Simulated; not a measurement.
A (011) slab of HfSi (Pnma (No. 62)), 16 planes, outer planes Si (top) and Hf (bottom), with 32 atoms (Hf16Si16) in a surface cell of A = 44.239 Å², as cut from the bulk:

```yaml
crystal:
  lattice:
    - [6.44615, 0.00000, 0.00000]
    - [0.00000, 6.86284, 0.00000]
    - [0.00000, 0.00000, 26.42859]
  atoms:
    - { symbol: Hf, position: [0.99712, 0.17561, 0.28378] }
    - { symbol: Hf, position: [0.49712, 0.32439, 0.28378] }
    - { symbol: Hf, position: [0.15989, 0.67561, 0.31247] }
    - { symbol: Hf, position: [0.65989, 0.82439, 0.31247] }
    - { symbol: Si, position: [0.33413, 0.04286, 0.34317] }
    - { symbol: Si, position: [0.83413, 0.45714, 0.34317] }
    - { symbol: Si, position: [0.47991, 0.54286, 0.36886] }
    - { symbol: Si, position: [0.97991, 0.95714, 0.36886] }
    - { symbol: Hf, position: [0.65414, 0.17561, 0.39957] }
    - { symbol: Hf, position: [0.15414, 0.32439, 0.39957] }
    - { symbol: Hf, position: [0.81691, 0.67561, 0.42825] }
    - { symbol: Hf, position: [0.31691, 0.82439, 0.42825] }
    - { symbol: Si, position: [0.99115, 0.04286, 0.45896] }
    - { symbol: Si, position: [0.49115, 0.45714, 0.45896] }
    - { symbol: Si, position: [0.13693, 0.54286, 0.48465] }
    - { symbol: Si, position: [0.63693, 0.95714, 0.48465] }
    - { symbol: Hf, position: [0.31116, 0.17561, 0.51535] }
    - { symbol: Hf, position: [0.81116, 0.32439, 0.51535] }
    - { symbol: Hf, position: [0.47393, 0.67561, 0.54404] }
    - { symbol: Hf, position: [0.97393, 0.82439, 0.54404] }
    - { symbol: Si, position: [0.64817, 0.04286, 0.57474] }
    - { symbol: Si, position: [0.14817, 0.45714, 0.57474] }
    - { symbol: Si, position: [0.79395, 0.54286, 0.60043] }
    - { symbol: Si, position: [0.29395, 0.95714, 0.60043] }
    - { symbol: Hf, position: [0.96818, 0.17561, 0.63114] }
    - { symbol: Hf, position: [0.46818, 0.32439, 0.63114] }
    - { symbol: Hf, position: [0.13095, 0.67561, 0.65982] }
    - { symbol: Hf, position: [0.63095, 0.82439, 0.65982] }
    - { symbol: Si, position: [0.30519, 0.04286, 0.69053] }
    - { symbol: Si, position: [0.80519, 0.45714, 0.69053] }
    - { symbol: Si, position: [0.45097, 0.54286, 0.71622] }
    - { symbol: Si, position: [0.95097, 0.95714, 0.71622] }
```

Method: DFT r2SCAN, scalar-relativistic, plane waves, PAW. Plane waves to 500 eV, a k mesh through Γ of 6×5×1 on the computed 32-atom cell and Gaussian smearing (0.10 eV); no spin polarisation. A dipole correction removes the field between periodic images along c.

Against the same 32 atoms in the bulk, the slab as cut lies 14.532 eV higher and the relaxed slab 14.046 eV higher.

Question: Work out the surface energy before and after relaxation.

Answer: The slab has two faces, so γ = (E_slab − N·E_bulk)/(2A), the mean of both. As cut: 14.532/(2 × 44.239) = 0.1642 eV/Å², and 1 eV/Å² = 16.02 J/m², so γ = 2.63 J/m². Relaxed: 14.046/(2 × 44.239) = 0.1588 eV/Å² = 2.54 J/m². Relaxation recovers 3 % of the cost of cutting.

Question: What is the ideal work of this cut, per area?

Answer: Griffith's ideal work is 2γ: 5.26 J/m² if the new faces stay rigid, 5.09 J/m² if they relax. Other cuts parallel to this plane can cost less. One thickness was run, 16 planes, so γ can still shift with it.

Wall-clock times, where recorded: r2SCAN single point (2 runs, 8 to 32 atoms), 13 s to 7 min each on 4 threads; r2SCAN cell relaxation (8 atoms), 5.9 min on 2 threads; r2SCAN relaxation (32 atoms), 48 min on 4 threads. They ran on various AMD EPYC, Arm Neoverse and Intel Xeon processors. Launch command of the longest: `dft run input.yaml --threads 4 --pin off --max-ram 10240MiB --backend cpu --events-out ev --progress --plain --runs-dir out`. The times give a sense of scale, and aren't a controlled comparison. The hosts were shared, so the times are rough. The program was a development build.
